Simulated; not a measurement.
Crystal: AlIr.

```
CELL_PARAMETERS angstrom
2.99455 0.00000 0.00000
0.00000 2.99455 0.00000
0.00000 0.00000 2.99455
ATOMIC_POSITIONS crystal
Ir 0.50000 0.50000 0.50000
Al 0.00000 0.00000 0.00000
```

The cell comes from a database or a generator and needn't be the stable form of this composition.

Program: an electronic-structure code. Alike in all runs: task single point; potentials or basis built-in PAW; no spin polarisation; cell as given; k mesh 5 × 5 × 5; cutoff (eV) 420; smearing fermi-dirac 0.05 eV.

Task: Order these runs on this cell by their pressure, lowest first.
A. level PBEsol0
B. level B3LYP
C. level PBE0

Result: A (-7.8 GPa), C (-3.4 GPa), B (4.5 GPa).

Caveats: the PAW data sets come from PBE, with cores solved anew for the run's functional, which leaves a small shift of forces and pressure; the thresholds are loose for stress.

Time and hardware: 3 timed runs behind this (inputs of 2 atoms) took 9.9 to 20 s of wall time each, on one NVIDIA H100 GPU, with 2 threads of AMD EPYC 7R13 (Zen 3). The hosts were shared, and the program was a development build.
